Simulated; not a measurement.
Crystal: BaH2.

```
Ba H
1.0
     4.46203    0.00000    0.00000
    -2.23101    3.86423    0.00000
     0.00000    0.00000    6.05529
Ba H
2 4
Direct
  0.33333 0.66667 0.25000
  0.66667 0.33333 0.75000
  0.00000 0.00000 0.00000
  0.00000 0.00000 0.50000
  0.66667 0.33333 0.25000
  0.33333 0.66667 0.75000
```

The cell comes from a database or a generator and needn't be the stable form of this composition.

Base run:

| Item | Value |
| --- | --- |
| Program | unnamed code |
| Functional | revPBE |
| Potentials or basis | built-in PAW |
| Cutoff | 420 eV (not typed: the program's choice for these potentials) |
| k mesh | 7 × 7 × 5 |
| Occupations | fermi-dirac, width 0.05 eV |
| Spin | no spin polarisation |

Its results: band gap on the k mesh 2.10 eV, indirect (least direct gap 2.93 eV); pressure 0.6 GPa.

**Question.** The run is repeated on the same cell with these changes: functional from revPBE to r2SCAN; cutoff from 420 eV (not typed: the program's choice for these potentials) to 500 eV (not typed: the program's choice for these potentials). What comes out?

**Answer.** Band gap on the k mesh 2.46 eV, indirect (least direct gap 3.31 eV); pressure -0.6 GPa.

r2SCAN gives the wider gap, since meta-GGAs in the generalised Kohn-Sham scheme recover part of the derivative discontinuity.

Caveats: the k mesh misses the band edges, so the gap on the mesh is wider than the one along the path; spin-orbit coupling is left out, which moves the levels of the heavy elements; the PAW data sets come from PBE, with cores solved anew for the run's functional, which leaves a small shift of forces and pressure.

Wall-clock times with 6 atoms in the input: revPBE band structure, 5.2 s; r2SCAN band structure, 8.6 s. They ran on 2 threads of Intel Xeon 6975P-C (Granite Rapids). Launch command: `dft run input.yaml --threads 2 --pin off --max-ram 5632MiB --backend cpu --events-out ev --progress --plain --runs-dir out`. The times give a sense of scale, and aren't a controlled comparison. The hosts were shared, and the program was a development build.
